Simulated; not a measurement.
Write the native input for the program that does the following.

- Task: single point
- Functional: PBEsol
- Potentials or basis: built-in PAW
- Cutoff: 420 eV (not typed: the program's choice for these potentials)
- k mesh: 6 × 6 × 8
- Occupations: fermi-dirac, width 0.05 eV
- Spin: no spin polarisation

Crystal: TlBi2.

```
Bi Tl
1.0
     5.70866    0.00000    0.00000
    -2.85433    4.94385    0.00000
     0.00000    0.00000    3.39376
Bi Tl
2 1
Direct
  0.33263 0.66412 0.50011
  0.66855 0.33074 0.48753
  0.00068 0.00256 0.00350
```

The cell is a database's computed one.

The cell isn't the ideal one: atoms moved at random, drawn with an rms of 0.05 Å.

These files were run (other wordings do the same):

input.yaml

```yaml
crystal:
  lattice:
    - [5.7086645028, 0.0, 0.0]
    - [-2.8543322514, 4.9438484811, 0.0]
    - [0.0, 0.0, 3.39375558]
  atoms:
    - { symbol: Bi, position: [0.332634, 0.664119, 0.500111] }
    - { symbol: Bi, position: [0.668549, 0.33074, 0.487527] }
    - { symbol: Tl, position: [0.000682, 0.00256, 0.0035] }
hamiltonian:
  xc: pbesol
  pseudopotentials: { kind: paw }
kpoints:
  mp_grid: { grid: [6, 6, 8] }
scf:
  occupations: { method: fermi_dirac, width: 0.05 }
output:
  forces: true
  stress: true
  eigenvalues: true
```

Potentials or basis: built-in PAW.

Launch:

```console
$ dft run input.yaml --threads 2 --pin off --max-ram 5632MiB --backend cpu --events-out ev --progress --plain --runs-dir out
```

It gave:

```
Pressure               : -1.9 GPa
Largest force          : 0.049 eV/Å
Band gap on the k mesh : none (metal or under the smearing width)
```

Caveat: spin-orbit coupling is left out, which moves the levels of the heavy elements; the PAW data sets come from PBE, with cores solved anew for the run's functional, which leaves a small shift of forces and pressure.

Wall time 13 s on 2 threads of Arm Neoverse V2, with other jobs on the host, peak memory 0.53 GiB.
